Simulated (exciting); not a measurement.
A run of exciting sodium is set up as follows.

File input.xml:

```xml
<input>
  <title>AlAs</title>
  <structure speciespath="./" tshift="false">
    <crystal scale="1">
      <basevect>0.000000000000 5.348680823141 5.348680823141</basevect>
      <basevect>5.348680823141 0.000000000000 5.348680823141</basevect>
      <basevect>5.348680823141 5.348680823141 0.000000000000</basevect>
    </crystal>
    <species speciesfile="As.xml" rmt="2">
      <atom coord="0.750000000000 0.750000000000 0.750000000000"/>
    </species>
    <species speciesfile="Al.xml" rmt="2">
      <atom coord="0.000000000000 0.000000000000 0.000000000000"/>
    </species>
  </structure>
  <groundstate do="fromscratch" ngridk="5 5 5" rgkmax="8" gmaxvr="14" lmaxapw="10" lmaxmat="10" lmaxvr="8" xctype="GGA_PBE" stype="Gaussian" swidth="0.00183747" nempty="10" ValenceRelativity="iora*" epsengy="1e-05" epspot="1e-05" maxscl="60" tforce="true" outputlevel="high"/>
</input>
```

Potentials or basis: all-electron LAPW+lo, shipped species files, valence relativity iora*.

Launch:

```console
$ OMP_NUM_THREADS=1 exciting_smp
```

Q: What does it give for the band gap on the k mesh?

A: 1.66 eV, indirect (least direct gap 2.05 eV).

Caveat: rgkmax is low for these elements, so energy differences scatter by about 1 meV per atom; an odd mesh through Γ misses points on the zone boundary, where band edges often lie. As with any semilocal functional, this PBE gap is likely too small.

Run time: a run of the PBE single point behind this (2 atoms in its input) took 22 s of wall time on 2 threads of Intel Xeon 6975P-C (Granite Rapids). Launch command: `OMP_NUM_THREADS=2 exciting_smp`. The host was shared with other jobs, which can slow a run.
